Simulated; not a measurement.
Runs of the program on Te2Mo. The cell holds a slab with vacuum, 9 atoms: a = 3.562 Å, b = 3.562 Å, c = 31.563 Å, α = 90.00°, β = 90.00°, γ = 120.00°.

```csv
level,k mesh,gap on the mesh (eV),relaxed volume (Å³/atom)
revPBE,7 × 7 × 1,(a),41.63
RPBE+D3(BJ),9 × 9 × 1,none,18.75
PBEsol+D3(BJ),9 × 9 × 1,0.56,23.57
LDA,7 × 7 × 1,0.91,(b)
PBE+D3(BJ),9 × 9 × 1,0.74,(c)
```

Alike in all rows: task relaxation of cell and atoms; potentials or basis built-in PAW; no spin polarisation; cell relaxed; cutoff (eV) 420; smearing fermi-dirac 0.05 eV.

**Question.** Fill in the values left out.

**Answer.** (a) 1.34; (b) 35.01; (c) 25.09.

Caveats: the plane-wave basis is chosen anew once the cell has moved, so the energies of steps on either side of that aren't comparable; odd divisions of the mesh miss points on the zone boundary, where band edges often lie, so the gap on the mesh can be too wide (some runs); spin-orbit coupling is left out, which moves the levels of the heavy elements (some runs); the PAW data sets come from PBE, with cores solved anew for the run's functional, which leaves a small shift of forces and pressure (some runs); the volume moved by over 15 % (some runs); without dispersion, layers of such crystals drift apart on relaxing, which shifts levels and gaps (some runs); volumes and pressures include the vacuum (some runs).

A k mesh can miss the band edges, and the runs leave out spin-orbit coupling on Mo, Te.

A gap of «none» marks a metal or a gap under the smearing width.

Wall time of the runs with 9 atoms in the input: LDA cell relaxation, 55 s; revPBE cell relaxation, 3.4 min; RPBE+D3(BJ) cell relaxation, 5.9 min; PBEsol+D3(BJ) cell relaxation, 6.4 min; PBE+D3(BJ) cell relaxation, 6.6 min. They ran on 4 threads of Arm Neoverse V1 or Arm Neoverse V2. The times give a sense of scale, and aren't a controlled comparison. The hosts were shared, and the program was a development build.
